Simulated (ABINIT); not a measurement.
Crystal: CaC2.

```
Ca C
1.0
    -1.93430    1.93430    3.20211
     1.93430   -1.93430    3.20211
     1.93430    1.93430   -3.20211
Ca C
1 2
Direct
  0.00000 0.00000 0.00000
  0.40211 0.40211 0.00000
  0.59789 0.59789 0.00000
```

The cell comes from a database or a generator and needn't be the stable form of this composition.

Base run:

```yaml
Program: ABINIT 10.8.3 (patched build)
Functional: TB-mBJ
Potentials_or_basis: JTH PAW LDA v2.0
Cutoff: 626 eV
k_mesh: 10 × 10 × 10
Occupations: fermi-dirac, width 0.05 eV
Spin: no spin polarisation
```

Its results: band gap on the k mesh 2.49 eV, indirect (least direct gap 3.23 eV).

The run is repeated on the same cell with these changes: functional from TB-mBJ to PBEsol; potentials or basis from JTH PAW LDA v2.0 to PseudoDojo NC SR PBEsol v0.4.1 standard; cutoff from 626 eV to 1116 eV. What comes out?

Band gap on the k mesh 1.21 eV, indirect (least direct gap 2.26 eV).

Caveats: the atomic spheres overlap (some runs); the constant c of TB-mBJ comes from the pseudo density here, which moves gaps by up to 0.3 eV between sets of potentials (some runs).

Not every run made on this cell is shown here.

Wall-clock times with 3 atoms in the input: PBEsol band structure, 57 s on 4 MPI ranks of Intel Xeon 6975P-C (Granite Rapids); TB-mBJ band structure, 4.7 min on 4 MPI ranks of Arm Neoverse V1. The times give a sense of scale, and aren't a controlled comparison. The hosts were shared with other jobs, which can slow a run.
